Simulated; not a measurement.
## Equation of state of Pa

```xyz
1
Lattice="-1.9700 1.9700 1.6220 1.9700 -1.9700 1.6220 1.9700 1.9700 -1.6220" Properties=species:S:1:pos:R:3 pbc="T T T"
Pa    0.0000    0.0000    0.0000
```

The cell is COD entry 1537782, as deposited and not checked against the literature; nothing was relaxed.

Where the f shell is localised, expect the real compound to differ from this run without U.

No spin–orbit coupling, which matters for the heavy atoms here.

Levels of theory: DFT, PBE, all-electron LAPW, scalar-relativistic; DFT, PBE, PAW with the program's default frozen-core files, scalar-relativistic.

For LAPW: a Γ-centred 13×13×13 k mesh, Fermi–Dirac smearing of 0.05 eV, basis error target 0.5 meV/atom, no spin polarisation. PAW takes a cutoff of 420 eV at this cell. The runs share mesh, smearing and spin set-up. Plane-wave (PAW) pressures include the program's estimate of the Pulay term.

The cell above is scaled evenly, with fractional coordinates and shape held.

```csv
V/V(cell),V (Å³/atom),"P, LAPW (GPa)","P, PAW (GPa)","free energy over the lowest listed, PAW (meV/atom)"
0.9600,24.172,2.44,2.38,4.3
0.9800,24.676,0.44,0.38,0.0
1.0000,25.179,-1.39,-1.45,1.7
1.0200,25.683,-3.07,-3.12,8.9
1.0400,26.186,?,?,?
```

(1) Fill in the row V/V(cell) = 1.0400.

(2) What do Birch–Murnaghan fits to the pressures give?

## Answers

(1) P, LAPW (GPa) = -4.60, P, PAW (GPa) = -4.64, free energy over the lowest listed, PAW (meV/atom) = 21.2.

(2) LAPW: V0 = 24.79 Å³/atom, B0 = 92 GPa, B0′ = 3.4; PAW: V0 = 24.78 Å³/atom, B0 = 92 GPa, B0′ = 3.4.

Run times: 10 timed runs behind this took 4.1 to 26 s of wall time each (median 15 s), on one thread of Intel Xeon Platinum 8488C (Sapphire Rapids), where recorded. Launch command of the longest: `dft run input.yaml --threads 1 --pin off --max-ram 2048MiB --backend cpu --events-out ev --progress --plain --runs-dir out`. Some hosts were shared, so the times are rough. The program was a development build.
